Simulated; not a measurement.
Structure: LiCNO (R3m) from a database structure, at its r2SCAN minimum. It is trigonal, R3m (No. 160); a = 3.235 Å, c = 14.248 Å in the conventional setting, 10.76 Å³ an atom. Around Li lie 3 N at 2.15 Å and 3 O at 2.27 Å; around C lie 1 N at 1.18 Å and 1 O at 1.21 Å; around N lie 1 C at 1.18 Å and 3 Li at 2.15 Å; around O lie 1 C at 1.21 Å and 3 Li at 2.27 Å.

```cif
data_structure
_symmetry_space_group_name_H-M 'R3m:H'
_symmetry_Int_Tables_number 160
_cell_length_a 3.2354
_cell_length_b 3.2354
_cell_length_c 14.2476
_cell_angle_alpha 90.000
_cell_angle_beta 90.000
_cell_angle_gamma 120.000
_cell_volume 129.16
loop_
_atom_site_label
_atom_site_type_symbol
_atom_site_symmetry_multiplicity
_atom_site_Wyckoff_symbol
_atom_site_fract_x
_atom_site_fract_y
_atom_site_fract_z
_atom_site_occupancy
Li1 Li 3 a 0.00000 0.00000 0.00658 1
C1 C 3 a 0.33333 0.66667 0.16378 1
N1 N 3 a 0.33333 0.66667 0.08074 1
O1 O 3 a 0.33333 0.66667 0.24891 1
```

The questions ask for values computed with an electronic-structure code on this geometry. No spin polarisation and no zero-point or thermal motion.

Given (10×10×10 mesh): With LDA the valence top lies at T and the conduction bottom at Γ, 4.57 eV higher; the smallest vertical gap, at Γ, is 4.72 eV.

Task: Estimate the gap with r2SCANh on 6×6×6.

Result: With r2SCANh the valence top lies at T and the conduction bottom at Γ, 6.14 eV higher; the smallest vertical gap, at Γ, is 6.30 eV. The gap differs by +1.57 eV from LDA's.

Task: What does DDH-PBE0 give for the gap (6×6×6 mesh)?

Result: With DDH-PBE0 the valence top lies at T and the conduction bottom at Γ, 8.39 eV higher; the smallest vertical gap, at Γ, is 8.56 eV. The share of exact exchange is 0.397. The gap differs by +3.82 eV from LDA's.

Task: Estimate the gap with LC-ωPBE on 6×6×6.

Result: The LC-ωPBE gap is indirect, 11.95 eV (T to Γ), below the direct gap of 12.13 eV at Γ. The gap differs by +7.38 eV from LDA's.

Task: Order these levels by the gap that they give, smallest first.
A. r2SCAN
B. PBE0
C. DDH-PBE0
D. PBE
E. LC-ωPBE
F. r2SCANh
G. HSE06
H. LDA

Result: H (4.57 eV), D (4.90 eV), A (5.35 eV), F (6.14 eV), G (6.33 eV), B (7.09 eV), C (8.39 eV), E (11.95 eV).

Task: Relaxed again with PBEsol, is the cell stable at the zone centre, and where do its optical modes lie?

Result: The zone-centre optical frequencies run from 79 to 2252 cm⁻¹, none imaginary (the rest of the zone wasn't tested). With the long-range field the highest mode reaches 2330 cm⁻¹.

Cost: 13 timed runs behind this took 7.4 s to 5.8 min of wall time each (median 62 s), on 2 threads of Arm Neoverse N1. For example: LDA single point, 7.4 s; r2SCAN single point, 19 s; PBE relaxation, 36 s; LC-wPBE single point, 79 s; PBE0 single point, 2.3 min; r2SCANh single point, 3.5 min. Launch command: `dft run input.yaml --threads 2 --pin off --max-ram 2211MiB --backend cpu --events-out ev --progress --plain --runs-dir out`. Each time covers all that its run computed. The hosts were shared, and the program was a development build.
